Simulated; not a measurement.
The cell is COD entry 1011050, as deposited and not checked against the literature; nothing was relaxed. It is an old determination, and later ones may differ. The listed cell was then made from it by scaling, straining or moving an atom.

An input for AgI: DFT, PBE, all-electron LAPW, scalar-relativistic.

Command: `dft run input.yaml --threads 1 --pin off --max-ram 4096MiB --backend cpu --events-out ev --progress --plain --runs-dir out` The run took 4.8 min on 1 thread of Intel(R) Xeon(R) 6975P-C (Granite Rapids) (shared host), peak memory 1.6 GiB.

```yaml
crystal:
  lattice:
    - [4.5800015808, 0.0458000158, 0.0458000158]
    - [-2.2503368132, 3.9434977104, 0.0167639693]
    - [0.0751, 0.0751, 7.51]
  atoms:
    - { symbol: Ag, position: [0.3333333333, 0.6666666667, 0.0] }
    - { symbol: Ag, position: [0.6666666667, 0.3333333333, 0.5] }
    - { symbol: I, position: [0.3333333333, 0.6666666667, 0.375] }
    - { symbol: I, position: [0.6666666667, 0.3333333333, 0.875] }
kpoints:
  mp_grid: { grid: [8, 8, 4] }
  band_path:
    path:
      - [0.0, 0.0, 0.0]
      - [0.0, -0.5, 0.0]
      - [0.0, 0.0, 0.5]
      - [0.0, 0.0, 0.0]
      - [-0.5, 0.0, 0.0]
      - [-0.5, 0.5, -0.5]
      - [0.0, 0.0, 0.0]
      - [-0.5, 0.0, -0.5]
      - [-0.5, 0.5, 0.0]
    npoints: 5
scf:
  occupations: { method: fermi_dirac, width: 0.01 }
hamiltonian:
  xc: pbe
  pseudopotentials: { kind: all_electron, lapw: { basis_error: 0.0005 } }
output:
  forces: true
  stress: true
  eigenvalues: true
```

The results part of the log:

```
SCF 1 converged in 10 iterations: F = -676597.396828 eV  dr2 = 5.31e-8
NSCF: frozen V_eff on 41 k-points
SCF converged after 10 iterations
Free energy (F): -676597.396828 eV
Harris-Foulkes:  -676597.396828 eV  (|F-HF|=1.18e-7)
Internal energy: -676597.396828 eV  (E = F + TS)
E sigma→0 (E₀):  -676597.396828 eV
Fermi energy:    8.879926 eV
--- Per-component energies (eV) ---
  E_band       = -10407.794234
  E_kinetic    = 712387.653709
  E_xc         = -18015.534274
  E_electrostatic = -1370969.516263  (all electrons and nuclei)
  E_smearing   = -0.000000  (= −TS)
  E_closure    = 0.000000  (closes the sum)
  E_atoms      = -676587.926139  (free atoms, spherical and without spin; not in F)
  Σ components = -676597.396828   (vs F -676597.396828, Δ=0.00e0)
  Basis errors (estimates in eV, not in F): energy 2.2e-4 per atom: plane waves 2.1e-4 (1.2e-4 summed), levels above the bands 0.0e0, relativity 2.4e-8, radial functions 1.8e-5, core shells 1.0e-8; eigenvalues (radial functions only) 4.1e-7; not estimated: angular momenta, meshes, grids; target (lapw.basis_error) 5.0e-4; muffin-tin radii Ag 1.402 Å, I 1.376 Å
--- Forces (eV/Å), atoms counted from 1 ---
  atom   1  Ag    -0.12654345    -0.04908083     0.02557562
  atom   2  Ag     0.02374700    -0.05302880     0.02117734
  atom   3  I     -0.03972655     0.05314806    -0.01901501
  atom   4  I      0.14252468     0.04896257    -0.02773961
  max |Σ_I F_I| component: 1.69e-6 eV/Å
--- Stress (GPa, compression-positive) ---
        2.119540      -0.387187      -0.206710
       -0.387187       2.109557      -0.206010
       -0.206710      -0.206010       1.950713
  P = ⅓ Tr σ = 2.0599 GPa (20.599 kbar)
--- Band table (eV; the first three rows and the last of 132) ---
  k-point 0: bands = ["-345.6069", "-345.6054", "-345.6049", "-345.6046", "-345.6031", "-345.6022", "-345.6019", "-345.6010", "-345.5997", "-345.5995", "-166.8700", "-166.8690", "-113.8642", "-113.8633", "-113.8610", "-113.8603", "-113.8588", "-113.8583", "-82.4005", "-82.3979", "-45.9183", "-45.9155", "-45.9140", "-45.9123", "-45.9107", "-45.9103", "-36.6561", "-36.6557", "-36.6556", "-36.6552", "-36.6534", "-36.6530", "-36.6526", "-36.6504", "-36.6499", "-36.6470", "-4.6559", "-4.3607", "3.9420", "3.9548", "3.9592", "4.0145", "4.0939", "4.1011", "5.0416", "5.0513", "5.1426", "5.1431", "5.2436", "7.4471", "7.4939", "8.0919", "8.1694", "8.2105", "9.5492", "10.8237", "13.8721", "14.0276", "14.0809", "14.7615", "14.9489", "15.5492", "16.8039", "16.9814", "17.0478"]
  k-point 1: bands = ["-345.6069", "-345.6054", "-345.6049", "-345.6046", "-345.6031", "-345.6022", "-345.6019", "-345.6010", "-345.5997", "-345.5995", "-166.8700", "-166.8690", "-113.8642", "-113.8633", "-113.8610", "-113.8603", "-113.8588", "-113.8583", "-82.4005", "-82.3979", "-45.9183", "-45.9155", "-45.9140", "-45.9123", "-45.9107", "-45.9103", "-36.6561", "-36.6557", "-36.6556", "-36.6552", "-36.6534", "-36.6530", "-36.6526", "-36.6504", "-36.6499", "-36.6470", "-4.6144", "-4.4058", "3.9145", "3.9229", "3.9620", "3.9775", "4.0689", "4.0771", "5.0597", "5.0680", "5.1312", "5.1340", "5.6288", "7.4485", "7.5469", "7.5941", "8.0484", "8.0996", "10.2088", "10.8734", "13.7092", "13.9585", "14.0957", "14.5365", "14.7251", "14.8691", "17.0132", "17.2594", "17.3699"]
  k-point 2: bands = ["-345.6069", "-345.6054", "-345.6049", "-345.6046", "-345.6031", "-345.6022", "-345.6019", "-345.6010", "-345.5997", "-345.5995", "-166.8700", "-166.8690", "-113.8642", "-113.8633", "-113.8610", "-113.8603", "-113.8588", "-113.8583", "-82.4005", "-82.3979", "-45.9183", "-45.9155", "-45.9140", "-45.9123", "-45.9107", "-45.9103", "-36.6561", "-36.6557", "-36.6556", "-36.6552", "-36.6534", "-36.6530", "-36.6526", "-36.6504", "-36.6499", "-36.6470", "-4.5131", "-4.5107", "3.8678", "3.8747", "3.9897", "4.0017", "4.0327", "4.0385", "5.0947", "5.0967", "5.1056", "5.1115", "6.4712", "6.4724", "7.7832", "7.7975", "7.8350", "7.8489", "10.8407", "10.8449", "13.8027", "13.8111", "14.1607", "14.2130", "14.3237", "14.3737", "17.4550", "17.4662", "18.2402"]
  k-point 131: bands = ["-345.6069", "-345.6054", "-345.6049", "-345.6046", "-345.6031", "-345.6022", "-345.6019", "-345.6010", "-345.5997", "-345.5995", "-166.8700", "-166.8690", "-113.8642", "-113.8633", "-113.8610", "-113.8603", "-113.8588", "-113.8583", "-82.4005", "-82.3979", "-45.9184", "-45.9155", "-45.9142", "-45.9123", "-45.9107", "-45.9104", "-36.6562", "-36.6559", "-36.6557", "-36.6552", "-36.6533", "-36.6530", "-36.6525", "-36.6503", "-36.6499", "-36.6470", "-4.3049", "-4.2998", "3.7421", "3.7473", "4.2318", "4.2445", "4.3061", "4.3142", "5.1390", "5.1415", "5.2386", "5.2415", "5.3570", "5.3727", "6.8481", "6.8537", "6.9490", "6.9715", "11.3888", "11.4073", "13.0134", "13.0593", "15.4368", "15.4854", "15.6856", "15.7286", "17.8300", "17.8658", "19.3796"]
```
